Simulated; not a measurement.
**Polymorphs of MoBr2**

All numbers below come from DFT PBE, scalar-relativistic, plane waves, PAW. Settings: cutoff 420 eV, Γ-centred meshes no coarser than 0.19 Å⁻¹ for metals and 0.3 Å⁻¹ for insulators (2π included), Gaussian smearing.

These are static lattice energies at zero pressure. The comparison covers the computed candidates alone. For metals, differences of a few meV/atom aren't resolved. No dispersion correction is applied, so the spacing between layers, chains or molecules is poorly fixed, and with it the volume and density (MoBr2 Cmce, MoBr2 R-3m). Magnetic atoms first started from parallel or listed moments, and other orders weren't tried. A dash marks a run without spin. The functional can misorder magnetic and non-magnetic phases.

| # | started from | space group | atoms | V (Å³/atom) | ΔE (meV/atom) | gap on mesh (eV) | net m per atom / largest site m (μB) |
| --- | --- | --- | --- | --- | --- | --- | --- |
| 1 | database cell | Cmce (No. 64) | 36 | 33.6 | 0 | 2.15 | - |
| 2 | cadmium chloride type | R-3m (No. 166) | 3 | 29.0 | 657 | 0.00 | 0.67 / 1.53 |

The lowest structure: Space group Cmce (No. 64), orthorhombic, a = 16.481 Å, b = 12.111 Å, c = 12.108 Å. Around Mo on Wyckoff site f (4 atoms of the primitive cell) lie 5 Br at 2.61–2.70 Å and 4 Mo at 2.64 Å; Mo on Wyckoff site f (4 atoms of the primitive cell) has 5 Br at 2.61–2.70 Å and 4 Mo at 2.64 Å; Mo on Wyckoff site d (4 atoms of the primitive cell) is coordinated by 5 Br at 2.57–2.63 Å and 4 Mo at 2.64 Å; Br on Wyckoff site f (4 atoms of the primitive cell) is coordinated by 2 Mo at 2.70 Å; Br on Wyckoff site d (4 atoms of the primitive cell) has 1 Mo at 2.57 Å. Its energy against the elements is -0.700 eV/atom. Energies over the elements count from the lowest elemental structures computed at the same level, with no empirical corrections.

```cif
data_structure
_symmetry_space_group_name_H-M 'Cmce'
_symmetry_Int_Tables_number 64
_cell_length_a 16.4814
_cell_length_b 12.1106
_cell_length_c 12.1082
_cell_angle_alpha 90.000
_cell_angle_beta 90.000
_cell_angle_gamma 90.000
_cell_volume 2416.79
loop_
_atom_site_label
_atom_site_type_symbol
_atom_site_symmetry_multiplicity
_atom_site_Wyckoff_symbol
_atom_site_fract_x
_atom_site_fract_y
_atom_site_fract_z
_atom_site_occupancy
Mo1 Mo 8 f 0.50000 0.57084 0.86335 1
Mo2 Mo 8 f 0.50000 0.36336 0.92918 1
Mo3 Mo 8 d 0.61372 0.00000 0.50000 1
Br1 Br 8 f 0.50000 0.15840 0.84164 1
Br2 Br 8 d 0.76974 0.00000 0.50000 1
Br3 Br 16 g 0.38806 0.70648 0.93412 1
Br4 Br 16 g 0.11192 0.06588 0.20653 1
```

The second: Space group R-3m (No. 166), trigonal, a = 3.728 Å, c = 21.666 Å. Mo has 6 Br at 2.64 Å; Br is coordinated by 3 Mo at 2.64 Å.

Timing: 6 of the runs behind this took 2.9 to 82 s of wall time each (median 16 s), on 1 to 8 threads of Arm Neoverse V2 or Intel Xeon 6975P-C (Granite Rapids), where recorded. Launch command of the longest: `dft run input.yaml --threads 1 --pin off --max-ram 2560MiB --backend cpu --events-out ev --progress --plain --runs-dir out`. Some hosts were shared with other jobs. The program was a development build.
